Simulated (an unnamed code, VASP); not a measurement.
## Cross-check of Ba2MnMoO6 between VASP and the unnamed code

Wanted: the spread between two codes on one cell, functional and k mesh. The cell is taken from a series of runs on this material, whose earlier steps may have relaxed, scaled, displaced or heated it; both programs get it as it stands.

Calculated with the unnamed code; plane waves, with VASP 6.6.1 beside it; r2SCAN with rVV10.

## Step 1: The starting structure

It takes space group Fm-3m (No. 225, cubic). The conventional cell has a = 8.168 Å, b = 8.168 Å, c = 8.168 Å, α = 90.00°, β = 90.00°, γ = 90.00°. Ba has 12 O at 2.89 Å nearest. Nearest to Mn lie 6 O at 2.16 Å. Nearest to Mo lie 6 O at 1.93 Å. O has 1 Mo at 1.93 Å and 1 Mn at 2.16 Å and 4 Ba at 2.89 Å nearest. Farther neighbours and most contacts between anions are not listed.

## Step 2: unnamed code: relaxation of cell and atoms, r2SCAN with rVV10

The unnamed code runs on its PAW soft_1 files.

The relaxed volume is the usual yardstick between codes: in a stiff, nearly cubic crystal its relative difference is about their pressure difference at one cell divided by the bulk modulus.

input.yaml

```yaml
crystal:
  lattice:
    - [0.0, 4.084, 4.084]
    - [4.084, 0.0, 4.084]
    - [4.084, 4.084, 0.0]
  atoms:
    - { symbol: Ba, position: [0.25, 0.25, 0.25] }
    - { symbol: Ba, position: [0.75, 0.75, 0.75] }
    - { symbol: Mn, position: [0.0, 0.0, 0.0], spin: 4.0 }
    - { symbol: Mo, position: [0.5, 0.5, 0.5], spin: 1.0 }
    - { symbol: O, position: [0.7357, 0.2643, 0.2643] }
    - { symbol: O, position: [0.2643, 0.7357, 0.2643] }
    - { symbol: O, position: [0.2643, 0.7357, 0.7357] }
    - { symbol: O, position: [0.7357, 0.2643, 0.7357] }
    - { symbol: O, position: [0.2643, 0.2643, 0.7357] }
    - { symbol: O, position: [0.7357, 0.7357, 0.2643] }
magnetization:
  spin_polarized: true
kpoints:
  mp_grid: { grid: [6, 6, 6] }
scf:
  occupations: { method: fermi_dirac, width: 0.05 }
hamiltonian:
  xc: r2scan
  pseudopotentials: { kind: paw, paw: { folder: soft_1 } }
  dispersion: rvv10
relax:
  f_tol: 0.01
  max_steps: 60
  cell: { stress_tol: 0.02 }
output:
  forces: true
  stress: true
```

Run with:

```sh
$ dft run input.yaml --threads 4 --pin off --max-ram 16384MiB --backend cpu --events-out ev --progress --plain --runs-dir out
```

Numbers of over 12 decimals in the logs are rounded to 6 here.

The log of the run:

```text
Engine: dft, aarch64-unknown-linux-gnu
Pseudopotentials: kind: paw
Pseudopotential: Ba, paw, valence charge 10, recommended cutoff 500 eV (meta_gga), soft_1/Ba.paw
Pseudopotential: Mn, paw, valence charge 15, recommended cutoff 500 eV (meta_gga), soft_1/Mn.paw
Pseudopotential: Mo, paw, valence charge 14, recommended cutoff 500 eV (meta_gga), soft_1/Mo.paw
Pseudopotential: O, paw, valence charge 6, recommended cutoff 500 eV (meta_gga), soft_1/O.paw
Functional definition: r2SCAN+rVV10
  parameter k0 = 0.174
  parameter k1 = 0.065
  parameter a1 = 4.9479
  exchange = r2scan_x(k0 = k0, k1 = k1, a1 = a1)
  correlation = r2scan_c + rvv10(11.95, 0.0093)
Crystal: 10 atoms, lattice volume = 136.235 Å³
Basis set: ecut = 500 eV, 3479 PW (Γ), exchange–correlation on 192×192×192 points (64 copies of the dense FFT grid, shifted against one another)
Bands: 55, of which v1, the nominal top of the filled ones, is band 43 counted from 1 (42 counted from 0)
Symmetry: 48 space group operations
Space group: Fm-3m (ITA 225), of the structure as read, at distance tolerance 5.1e-5 Å
Magnetic group: BNS 225.116 (UNI 1618), of the structure as read, at distance tolerance 5.1e-5 Å
k-points: 16 of 216
Non-local potential: Ba, projectors of the file, l = 0: 3, l = 1: 2, l = 2: 2, l = 3: 2
Non-local potential: Mn, projectors of the file, l = 0: 3, l = 1: 2, l = 2: 3, l = 3: 1
Non-local potential: Mo, projectors of the file, l = 0: 3, l = 1: 2, l = 2: 2, l = 3: 1
Non-local potential: O, projectors of the file, l = 0: 2, l = 1: 2, l = 2: 1
PAW form: soft (Blöchl's): semilocal exchange-correlation on the pseudo side does not see the compensation charge
rVV10 density: all electrons in the spheres
PAW frozen core: Ba, regenerated for the run's functional (the file was generated under x = pbe(κ = 0.804, μ = 0.219515), c = pbe(β = 0.066725))
PAW frozen core: Mn, regenerated for the run's functional (the file was generated under x = pbe(κ = 0.804, μ = 0.219515), c = pbe(β = 0.066725))
PAW frozen core: Mo, regenerated for the run's functional (the file was generated under x = pbe(κ = 0.804, μ = 0.219515), c = pbe(β = 0.066725))
PAW frozen core: O, regenerated for the run's functional (the file was generated under x = pbe(κ = 0.804, μ = 0.219515), c = pbe(β = 0.066725))
PAW one-centre angular grid: Ba, 302 points (default); XC on 160 Gauss nodes
PAW one-centre angular grid: Mn, 590 points (default); XC on 160 Gauss nodes
PAW one-centre angular grid: Mo, 590 points (default); XC on 160 Gauss nodes
PAW one-centre angular grid: O, 302 points (default); XC on 160 Gauss nodes
Initial density: superposition of atomic densities (chi_scale 0.1, normalization cell, long waves kept (reshape's long-wave potential 0.01 eV rms))
Starting moments: Σ|m| = 5 μB on 2 of 10 sites
Initial wavefunctions: pseudopotential atomic-orbital guess
Functional: x = r2scan, c = r2scan + rvv10(b = 11.95, C = 0.0093); τ floored in thin density (d = 2e-4 eV/Å³)
SCF iter   1: F=—  HF=-24217.027425 eV  |F-HF|=—  |Δ(HF+E_count)|=         —  Δρ=8.80e-2 (↑8.80e-2 ↓3.80e-2)  dr2=3.47e1  dr2_τ=2.76e-1  dr2_m=1.44e0  M=5.000 μB ∫|m|=5.014 μB  β_m=1.00  ethr=3.10e-3  ⟨swp⟩=10.1  Hψ=8299  notcnv=0  defer=1
Mixer restart at iter 1: flushing history
preconditioner: auto → Resta (q_TF=auto, 2.522 Å⁻¹)  ε∞=5.3  [insulator: Δε(μ)=0.604 eV  Ē_g=12.419 eV  σ=0.050 eV  W_gap=0.99  n_scr=26 (ndim 8)  ℏωp=25.6 eV  f_vac=0.000  D(μ)=0.01/eV (n_scr^D=0)  ε∞_Penn≈5.3]
spin=Collinear: Resta preconditioning applied to the charge; magnetization (m = ρ↑ − ρ↓) channel mixes plain (no charge-response kernel on spin).
SCF iter   2: F=—  HF=-24215.928582 eV  |F-HF|=—  |Δ(HF+E_count)|=    1.10e0  Δρ=3.33e-2 (↑3.33e-2 ↓3.26e-2)  dr2=1.19e1  dr2_τ=6.17e-2  dr2_m=4.78e-3  M=5.000 μB ∫|m|=5.055 μB  β_m=1.00  ethr=3.10e-3  ⟨swp⟩=3.8  Hψ=3979  notcnv=0  defer=153  κ⁻¹=1.0e0(r=1)
SCF iter   3: F=—  HF=-24215.163858 eV  |F-HF|=—  |Δ(HF+E_count)|=   7.65e-1  Δρ=1.38e-2 (↑1.38e-2 ↓1.22e-2)  dr2=8.26e-1  dr2_τ=1.63e-2  dr2_m=2.48e-2  M=4.995 μB ∫|m|=5.060 μB  β_m=1.00  ethr=3.10e-3  ⟨swp⟩=5.2  Hψ=4223  notcnv=0  defer=154  κ⁻¹=6.5e-2(r=2)
SCF iter   4: F=—  HF=-24215.187993 eV  |F-HF|=—  |Δ(HF+E_count)|=   2.41e-2  Δρ=8.39e-3 (↑7.68e-3 ↓8.39e-3)  dr2=2.40e-1  dr2_τ=4.36e-3  dr2_m=4.03e-3  M=4.990 μB ∫|m|=5.041 μB  β_m=1.00  ethr=9.71e-4  ⟨swp⟩=6.3  Hψ=4516  notcnv=0  defer=118  κ⁻¹=4.1e-3(r=3)
SCF iter   5: F=—  HF=-24215.353953 eV  |F-HF|=—  |Δ(HF+E_count)|=         —  Δρ=3.65e-3 (↑3.44e-3 ↓3.65e-3)  dr2=6.40e-2  dr2_τ=9.52e-4  dr2_m=6.80e-4  M=4.991 μB ∫|m|=5.021 μB  β_m=1.00  ethr=2.83e-4  ⟨swp⟩=4.2  Hψ=3229  notcnv=0  defer=115
Mixer restart at iter 5: flushing history
[...]
SCF iter   8: F=-24215.399295 eV  HF=-24215.399295 eV  |F-HF|=4.37e-11  |Δ(HF+E_count)|=   3.21e-9  Δρ=7.42e-7 (↑7.03e-7 ↓7.42e-7)  dr2=1.73e-9  dr2_τ=2.96e-11  dr2_m=2.71e-12  M=4.977 μB ∫|m|=5.011 μB  ethr=4.53e-12  ⟨swp⟩=2.0  Hψ=5726  notcnv=0
SCF 4 converged in 8 iterations: F = -24215.399295 eV  dr2 = 1.73e-9
[...]
SCF iter   7: F=—  HF=-24215.398741 eV  |F-HF|=—  |Δ(HF+E_count)|=   1.03e-8  Δρ=7.38e-7 (↑7.32e-7 ↓7.38e-7)  dr2=1.05e-9  dr2_τ=7.19e-11  dr2_m=2.31e-12  M=4.977 μB ∫|m|=5.011 μB  β_m=1.00  ethr=2.01e-12  ⟨swp⟩=2.0  Hψ=2804  notcnv=0  κ⁻¹=1.1e-5(r=6)
SCF iter   8: F=—  HF=-24215.398741 eV  |F-HF|=—  |Δ(HF+E_count)|=   1.12e-8  Δρ=3.98e-7 (↑3.89e-7 ↓3.98e-7)  dr2=6.38e-10  dr2_τ=2.10e-11  dr2_m=2.26e-12  M=4.977 μB ∫|m|=5.011 μB  β_m=1.00  ethr=1.24e-12  ⟨swp⟩=2.0  Hψ=3085  notcnv=0  κ⁻¹=1.6e-6(r=7)
SCF iter   9: F=—  HF=-24215.398741 eV  |F-HF|=—  |Δ(HF+E_count)|=   2.28e-9  Δρ=2.72e-7 (↑2.63e-7 ↓2.72e-7)  dr2=2.25e-10  dr2_τ=1.10e-11  dr2_m=8.66e-13  M=4.977 μB ∫|m|=5.011 μB  β_m=1.00  ethr=1.00e-12  ⟨swp⟩=2.0  Hψ=3089  notcnv=0  κ⁻¹=1.0e-6(r=8)
SCF iter  10: F=—  HF=-24215.398741 eV  |F-HF|=—  |Δ(HF+E_count)|=  4.00e-10  Δρ=7.65e-8 (↑7.65e-8 ↓6.98e-8)  dr2=2.33e-11  dr2_τ=7.73e-13  dr2_m=2.85e-13  M=4.977 μB ∫|m|=5.011 μB  β_m=1.00  ethr=1.00e-12  ⟨swp⟩=2.0  Hψ=2994  notcnv=0  κ⁻¹=1.2e-5(r=8)
SCF iter  11: F=—  HF=-24215.398741 eV  |F-HF|=—  |Δ(HF+E_count)|=  1.82e-11  Δρ=3.10e-8 (↑3.10e-8 ↓3.09e-8)  dr2=5.36e-12  dr2_τ=8.63e-14  dr2_m=2.27e-14  M=4.977 μB ∫|m|=5.011 μB  β_m=1.00  ethr=1.00e-12  ⟨swp⟩=1.0  Hψ=1760  notcnv=0  κ⁻¹=3.7e-6(r=8)
SCF iter  12: F=—  HF=-24215.398741 eV  |F-HF|=—  |Δ(HF+E_count)|=  7.28e-12  Δρ=1.87e-8 (↑1.79e-8 ↓1.87e-8)  dr2=1.46e-12  dr2_τ=4.12e-14  dr2_m=2.16e-14  M=4.977 μB ∫|m|=5.011 μB  β_m=1.00  ethr=1.00e-12  ⟨swp⟩=1.0  Hψ=1760  notcnv=0  κ⁻¹=1.4e-6(r=8)
SCF iter  13: F=-24215.398741 eV  HF=-24215.398741 eV  |F-HF|=7.28e-12  |Δ(HF+E_count)|=  1.09e-11  Δρ=1.68e-8 (↑1.68e-8 ↓1.67e-8)  dr2=2.30e-12  dr2_τ=3.07e-14  dr2_m=3.51e-14  M=4.977 μB ∫|m|=5.011 μB  ethr=1.00e-12  ⟨swp⟩=3.4  Hψ=6384  notcnv=0
SCF 5 converged in 13 iterations: F = -24215.398741 eV  dr2 = 2.30e-12
relax step   5: F+E_penalty+E_count = -24215.39874053 eV  Δ(F+E_penalty+E_count) = +5.547e-4 eV  max|allowed force component| = 6.509e-5 eV/Å  Δτ_max = 0.0000 Å  P = +0.002 GPa  Ω = 135.389 Å³  stress off target by 1.98e-3 GPa  SCF on the basis re-selected at this cell (its energy is not comparable with the rows above)  (13 SCF iters)
basis re-selected at this cell: Δ(F+E_penalty+E_count) = +5.547e-4 eV, ΔP = +0.002 GPa vs the last step (what re-selecting the basis moved, of the pressure what is left beyond the Pulay correction that the steps carried, after the strain that the cell walked since its last selection, with what the two solves' SCF thresholds leave and, on support functions, any second-order correction that the steps lacked; it is no m [...]
SCF converged after 13 iterations
Stability not checked: this state was not tested for a lower state beside it, because the mixer in use, unlike msr1, does not test its closes by its own steps (another_mixer; see scf.mixing.algorithm and scf.lower_state_search)
Magnetization: 4.9767 μB (44.9884 up, 40.0116 down)
Absolute magnetization: 5.0106 μB (∫|ρ↑−ρ↓|, with the PAW one-centre terms)
Spin contamination: 0.0160 ħ² per cell (⟨S²⟩ above its minimum at these occupations)
Per-site moments (μB) at R_I (Å): [(-0.00142993, 1.189664), (-0.00142993, 1.189664), (4.119144, 0.887027), (0.076378, 0.794129), (0.038566, 0.794129), (0.038566, 0.794129), (0.038566, 0.794129), (0.038566, 0.794129), (0.038566, 0.794129), (0.038566, 0.794129)]
Free energy (F): -24215.398741 eV
Harris-Foulkes:  -24215.398741 eV  (|F-HF|=7.28e-12)
Internal energy: -24215.394930 eV  (E = F + TS)
E sigma→0 (E₀):  -24215.396835 eV
Entropy (-TS):   -0.003811 eV (-0.381 meV/atom)
Fermi energy:    12.139509 eV
--- Per-component energies (eV) ---
  E_band       = -467.281828
  E_kinetic    = 2072.902227
  E_local      = -6395.171779  (includes V_loc(G=0)·N_el)
  E_nonlocal   = 1107.476695
  E_hartree    = 2422.782948
  E_xc         = -1063.222370
  E_vxc        = -1292.644876  (∫ρ·V_xc dr)
  E_paw        = -16006.855494  (= ΣΔE_a)
  E_vpaw       = -885.726084  (= ΣTr[D̂ρ^β])
  E_aug_tail   = 0.001367  (compensation charges beyond the density's cutoff)
  E_vtau       = 80.314711  (kinetic-family band-sum trace: ∫τ·v_τ [+ j·A + Jᵃ·Aᵃ] dr)
  E_ewald      = -6352.753471
  E_core_change = -0.555052  (= ΣΔE_core)
  E_smearing   = -0.003811  (= −TS)
  E_closure    = 0.000000  (closes the sum)
  Σ components = -24215.398741   (vs F -24215.398741, Δ=0.00e0)
--- Forces (eV/Å), atoms counted from 1 ---
  atom   1  Ba    -0.00000000    -0.00000000    -0.00000000
  atom   2  Ba     0.00000000     0.00000000     0.00000000
  atom   3  Mn    -0.00000000     0.00000000     0.00000000
  atom   4  Mo    -0.00000000     0.00000000    -0.00000000
  atom   5  O      0.00006509    -0.00000000    -0.00000000
  atom   6  O     -0.00000000     0.00006509    -0.00000000
  atom   7  O     -0.00006509     0.00000000     0.00000000
  atom   8  O      0.00000000    -0.00006509     0.00000000
  atom   9  O     -0.00000000    -0.00000000     0.00006509
  atom  10  O     -0.00000000    -0.00000000    -0.00006509
  max |Σ_I F_I| component: 1.27e-17 eV/Å
--- Stress (GPa, compression-positive) ---
        0.001979      -0.000000      -0.000000
        0.000000       0.001979       0.000000
       -0.000000      -0.000000       0.001979
  P = ⅓ Tr σ = 0.0020 GPa (0.020 kbar)
--- Relaxed structure (4 steps of the walk, 4 accepted, 1 SCFs on fresh bases) ---
  F+E_penalty+E_count = -24215.39874053 eV   max|allowed force component| = 6.509e-5 eV/Å   (the final SCF, on the basis selected at the relaxed cell)
  cell:  # Å, volume = 135.3886 Å³
    - [0, 4.075529, 4.075529]
    - [4.075529, 0, 4.075529]
    - [4.075529, 4.075529, 0]
  atoms:
    - { symbol: Ba, position: [0.25, 0.25, 0.25] }
    - { symbol: Ba, position: [0.750000, 0.750000, 0.750000] }
    - { symbol: Mn, position: [0, 0, 0] }
    - { symbol: Mo, position: [0.5, 0.5, 0.5] }
    - { symbol: O, position: [0.736185, 0.263815, 0.263815] }
    - { symbol: O, position: [0.263815, 0.736185, 0.263815] }
    - { symbol: O, position: [0.263815, 0.736185, 0.736185] }
    - { symbol: O, position: [0.736185, 0.263815, 0.736185] }
    - { symbol: O, position: [0.263815, 0.263815, 0.736185] }
    - { symbol: O, position: [0.736185, 0.736185, 0.263815] }
```

Run time: 67 s. Hardware: 4 threads of Arm Neoverse V1, shared host; peak memory 1.3 GiB.

(Part 1 of 2 ends here.)

[Lines on the potential files, build, host, timing and source positions are cut from VASP's logs without a mark.]

[Logs are printed without paths, hosts, clocks, repeated set-up lines and the standing remarks that a program may print on its own settings, such as how far it seeks lower states.]

[Hosts, paths, dates, database ids (printed as entryN), source tags and the programs' standing remarks are cut or masked in the printed files.]

[VASP runs that did not converge can be left out without a line of their own.]
